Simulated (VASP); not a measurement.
A calculation with VASP 6.6.1 of GaHO2 (ASE script, structure from a CIF):

Contents of run.py:

```python
from ase.calculators.vasp import Vasp
from ase.dft.bandgap import bandgap
from ase.io import read

atoms = read('GaHO2.cif', primitive_cell=True, subtrans_included=False)
calc = Vasp(
    directory='calc',
    xc='pbe',
    pp='PBE',
    setups='recommended',
    prec='Accurate',
    encut=520,
    ediff=1e-07,
    ismear=0,
    sigma=0.05,
    lreal=False,
    lasph=True,
    nelm=100,
    algo='Normal',
    isif=2,
    lwave=False,
    lcharg=True,
    lelf=True,
    lvhar=True,
    kpts=[9, 6, 6],
    gamma=True,
    nbands=36,
)
atoms.calc = calc

print('energy (eV):', atoms.get_potential_energy())
print('free energy (eV):', atoms.get_potential_energy(force_consistent=True))
print('forces (eV/A):')
print(atoms.get_forces())
print('stress (eV/A^3, Voigt):', atoms.get_stress())
print('Fermi level (eV):', calc.get_fermi_level())
gap, top, bottom = bandgap(calc)
print('band gap (eV):', gap, 'from (spin, k, band)', top, 'to', bottom)
```

GaHO2.cif

```cif
data_GaHO2
_cell_length_a 2.96465307
_cell_length_b 4.33355558
_cell_length_c 4.90006945
_cell_angle_alpha 90.00000000
_cell_angle_beta 90.00000000
_cell_angle_gamma 90.00000000
_space_group_name_H-M_alt 'Pmn2_1'
_space_group_name_Hall 'P 2ac -2'
_space_group_IT_number 31
loop_
_space_group_symop_operation_xyz
'x,y,z'
'-x+1/2,-y,z+1/2'
'-x,y,z'
'x+1/2,-y,z+1/2'
loop_
_atom_site_label
_atom_site_type_symbol
_atom_site_symmetry_multiplicity
_atom_site_Wyckoff_symbol
_atom_site_fract_x
_atom_site_fract_y
_atom_site_fract_z
_atom_site_occupancy
Ga1 Ga 2 a 0.0000000000 0.7752454800 0.0012510600 1
O1 O 2 a 0.5000000000 0.0088000100 0.8502560500 1
O2 O 2 a 0.5000000000 0.4950440100 0.1430453400 1
H1 H 2 a 0.0000000000 0.6949349600 0.5187475500 1
```

Potentials or basis: VASP PAW PBE potentials, release 64 (Ga_d, O, H).

The run is started by

```sh
$ python run.py
```

The cell comes from a database or a generator and needn't be the stable form of this composition.

Problem. Write the same calculation in another form: native input, structure from a POSCAR.

Solution. As run:

Contents of INCAR:

```
PREC = Accurate ; ENCUT = 520
EDIFF = 1E-6 ; ISMEAR = 0
SIGMA = 0.05 ; LREAL = False
LASPH = True ; NELM = 100
ALGO = Normal ; ISIF = 2
LWAVE = False ; LCHARG = True
GGA = PE ; LELF = True
LVHAR = True
```

File KPOINTS:

```
regular mesh
0
Gamma
  9 6 6
```

File POSCAR:

```
GaHO2
1.0
    2.9646530700      0.0000000000      0.0000000000
    0.0000000000      4.3335555800      0.0000000000
    0.0000000000      0.0000000000      4.9000694500
Ga O H
2 4 2
Direct
    0.0000000000      0.7752454800      0.0012510600
    0.5000000000      0.2247545200      0.5012510600
    0.5000000000      0.0088000100      0.8502560500
    0.0000000000      0.9911999900      0.3502560500
    0.5000000000      0.4950440100      0.1430453400
    0.0000000000      0.5049559900      0.6430453400
    0.0000000000      0.6949349600      0.5187475500
    0.5000000000      0.3050650400      0.0187475500
```

Potentials or basis: VASP PAW PBE potentials, release 64 (Ga_d, O, H).

Run with:

```console
$ cat potpaw_PBE.64/Ga_d/POTCAR potpaw_PBE.64/O/POTCAR potpaw_PBE.64/H/POTCAR > POTCAR
$ mpirun -np 1 vasp_std > vasp.out
```

Both were run:

|  | ASE script, structure from a CIF | native input, structure from a POSCAR |
| --- | --- | --- |
| Pressure | 8.6 GPa | 8.6 GPa |
| Largest force | 0.315 eV/Å | 0.315 eV/Å |
| Band gap on the k mesh | 3.41 eV, direct | 3.41 eV, direct |

Keys that steer only the numerical path or the files written may differ.

Timing: of two timed runs behind this (PBE single point; inputs of 8 atoms), the shorter took 56 s of wall time and the longer 90 s, on one MPI rank of Intel Xeon 6975P-C (Granite Rapids). The hosts were shared, so the times are rough.
